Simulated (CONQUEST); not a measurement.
# GaP (P6_3mc) in CONQUEST: a series of runs, part 2 of 2

CONQUEST 1.3. The steps go on from the part before.

### 6 Single point, PBE (atoms moved at random, drawn with an rms of 0.05 Å)

Contents of Conquest_input:

```
IO.Title GaP
IO.Coordinates coords.dat
IO.FractionalAtomicCoords T
IO.Iprint 2
IO.Iprint_init 1
General.NumberOfSpecies 2
General.PseudopotentialType hamann
AtomMove.TypeOfRun static
AtomMove.FullStress T
Grid.GridCutoff 120
DM.SolutionMethod diagon
Diag.MPMesh T
Diag.GammaCentred T
Diag.MPMeshX 7
Diag.MPMeshY 4
Diag.MPMeshZ 4
Diag.kT 0.00183747
minE.SCTolerance 1e-6
Basis.MultisiteSF T
Multisite.LFD T
Multisite.Smear T
SC.MaxIters 100
IO.AtomChargeOutput T
%block ChemicalSpeciesLabel
1 69.720 Ga
2 30.970 P
%endblock
%block Ga
Atom.NumberOfSupports 9
Atom.MultisiteRange 10
Atom.LFDRange 10
%endblock
%block P
Atom.NumberOfSupports 4
Atom.MultisiteRange 10
Atom.LFDRange 10
%endblock
```

Contents of coords.dat:

```
    7.2597965405     0.0000000000     0.0000000000
    0.0000000000    11.9675084254     0.0000000000
    0.0000000000     0.0000000000    12.5743364603
8
  0.0118645000   0.0072180000   0.6728405000 1 T T T
  0.5118645000   0.0072180000   0.1728405000 1 T T T
  0.4975165000   0.4955080000   0.8382905000 1 T T T
  0.9975165000   0.4955080000   0.3382905000 1 T T T
  0.4966415000   0.3719340000   0.1698445000 2 T T T
  0.9966415000   0.3719340000   0.6698445000 2 T T T
  0.4956445000   0.8740070000   0.8355965000 2 T T T
  0.9956445000   0.8740070000   0.3355965000 2 T T T
```

Potentials or basis: PseudoDojo NC PBE, DZP, multi-site functions of range 10 bohr, grid cutoff 120 Ha.

Command:

```sh
> OMP_NUM_THREADS=1 Conquest
```

Output:

```text
Simulation cell dimensions:     7.2598 a0 x    11.9675 a0 x    12.5743 a0

      Atomic coordinates (a0)
         Atom         X         Y         Z  Species
            1    0.0861    0.0864    8.4605        1
            2    3.7160    0.0864    2.1734        1
            3    3.6119    5.9300   10.5409        1
            4    7.2418    5.9300    4.2538        1
            5    3.6055    4.4511    2.1357        2
            6    7.2354    4.4511    8.4229        2
            7    3.5983   10.4597   10.5071        2
            8    7.2282   10.4597    4.2199        2

         Monkhorst-Pack mesh:   7 x   4 x   4 gamma-centred
        This calculation includes non-local pseudopotentials,
         with a maximum core radius of      8.05697590

    Job title: GaP
    Job to be run: static calculation

    Ground state search:
      Support functions represented with PAO basis
      Multi-site SFs used with local filter diagonalisation
      Non-spin-polarised electrons
      Solving for the K matrix using diagonalisation
      Using Fermi-Dirac smearing

    Integration grid size:     36 x   60 x   64

    Integration grid spacing:  0.202 a0 x 0.199 a0 x 0.196 a0

    Number of species:  2
    --------------------------------------------------------
    |   #  mass (au)  Charge (e)  SF Rad (a0)  NSF  Label  |
[... 69 lines left out ...]
          Harris-Foulkes Energy            :      -333.637356348158960 Ha
          GroundState Energy (E-(1/2)TS)   :      -333.637356356430757 Ha
          Free Energy (E-TS)               :      -333.637356364702555 Ha
          DFT Total Energy                 :      -333.637355900470311 Ha
          Total number of electrons        :        72.000084265543137
    PulayMixSC: Pulay iteration     7 residual:              0.21849E-05
          Harris-Foulkes Energy            :      -333.637356629714702 Ha
          GroundState Energy (E-(1/2)TS)   :      -333.637356637987352 Ha
          Free Energy (E-TS)               :      -333.637356646259946 Ha
          DFT Total Energy                 :      -333.637356630463216 Ha
          Total number of electrons        :        72.000084121883816
    PulayMixSC: Pulay iteration     8 residual:              0.44586E-06
    PulayMixSC: Reached SCF tolerance of  0.44586E-06 after      8 iterations
      | Number of electrons      =        72.000084
      |* band energy as 2Tr[K.H] =       -41.655692701408739 Ha
      |  screened ion-ion energy =      -264.744889513870305 Ha
      |  Ha correction           =         1.827220502872585 Ha
      |  XC correction           =       -29.063994604969331 Ha
      | GS Energy as E-(1/2)TS   =      -333.637356637987352 Ha
      | Free Energy as E-TS      =      -333.637356646259946 Ha
      |* Harris-Foulkes energy   =      -333.637356629714702 Ha
      |* DFT total energy        =      -333.637356630463216 Ha
      |  estimated accuracy      =         0.000000000748514 Ha

    force: Forces on atoms (Ha/a0)
    force:  Atom   X              Y              Z
    force:     1  -0.0122153767  -0.0138199563  -0.0055544047
    force:     2  -0.0122153767  -0.0138199563  -0.0055544047
    force:     3  -0.0010715954   0.0083196425  -0.0028060854
    force:     4  -0.0010715954   0.0083196425  -0.0028060854
    force:     5   0.0010802476   0.0071437539   0.0025344879
    force:     6   0.0010802476   0.0071437539   0.0025344879
    force:     7   0.0122833276  -0.0017499699   0.0057722572
    force:     8   0.0122833276  -0.0017499699   0.0057722572

    force: Maximum force :        0.01381996(Ha/a0) on atom         1 in y direction
    force: Force Residual:        0.01318315 Ha/a0
    force: Total stress:         -3.82783785     0.77898525    -0.72609626 GPa
                             0.78036709    -4.78029445     0.48761766
                            -0.72583245     0.48664504    -3.32204003
    force: Average pressure:      3.97672411 GPa

    force: Finished force
    get_E_and_F: Change in energy during last step of electronic optimisation: -0.28156E-06

    BIBLIOGRAPHY: Please consider citing the following references in the conquest.bib file

    CONQUEST:         Bowler2002pt, Miyazaki2004, Nakata2020
    Basis:            Bowler2019, Nakata2014, Nakata2015
    DM:               Bowler:2006xr
    Pseudopotentials: Hamann2013, Bowler2019
    XC functional:    Perdew1996
```

Hardware: 1 thread of AMD EPYC 9R45 (Zen 5), shared host.

What came out:

- Free energy: -9078.7350 eV
- Pressure: 4.0 GPa
- Largest force: 0.991 eV/Å
- Band gap on the k mesh: 1.37 eV
- Mulliken charges: Ga +0.60, +0.67; P -0.67, -0.60 e

Forces in eV/Å, atoms in the order of the input:
```
Ga  -0.628 -0.711 -0.286
Ga  -0.628 -0.711 -0.286
Ga  -0.055  0.428 -0.144
Ga  -0.055  0.428 -0.144
P    0.056  0.367  0.130
P    0.056  0.367  0.130
P    0.632 -0.090  0.297
P    0.632 -0.090  0.297
```

Caveat: Mulliken charges move with the basis; multi-site functions contract the basis, which raises the energy a little and makes forces and stress less exact; an odd mesh through Γ misses points on the zone boundary, where band edges often lie; the basis of atomic orbitals isn't converged, which shifts pressures, moduli and gaps.

### 7 Summary

```csv
potentials or basis,gap on the mesh (eV),pressure (GPa),largest force (eV/Å)
"PseudoDojo NC PBE, DZP, multi-site functions of range 3 bohr, grid cutoff 120 Ha",1.48,5.1,1.46
"PseudoDojo NC PBE, DZP, multi-site functions of range 5 bohr, grid cutoff 120 Ha",2.53,4.6,1.02
"PseudoDojo NC PBE, DZP, multi-site functions of range 6.5 bohr, grid cutoff 120 Ha",2.53,4.6,1.02
"PseudoDojo NC PBE, DZP, multi-site functions of range 8 bohr, grid cutoff 120 Ha",1.38,4.0,1.01
"PseudoDojo NC PBE, DZP, multi-site functions of range 10 bohr, grid cutoff 120 Ha",1.37,4.0,0.99
```

Alike in all rows: task single point; level PBE; no spin polarisation; cell atoms moved at random, drawn with an rms of 0.05 Å; k mesh 7 × 4 × 4; smearing fermi-dirac 0.05 eV.

Caveats: multi-site functions contract the basis, which raises the energy a little and makes forces and stress less exact; the basis of atomic orbitals isn't converged, which shifts pressures, moduli and gaps; an odd mesh through Γ misses points on the zone boundary, where band edges often lie (some runs); the box holds several primitive cells, so bands are folded and the points are those of the box's own zone (some runs).

Absolute energies hang on the potentials; compare differences alone.
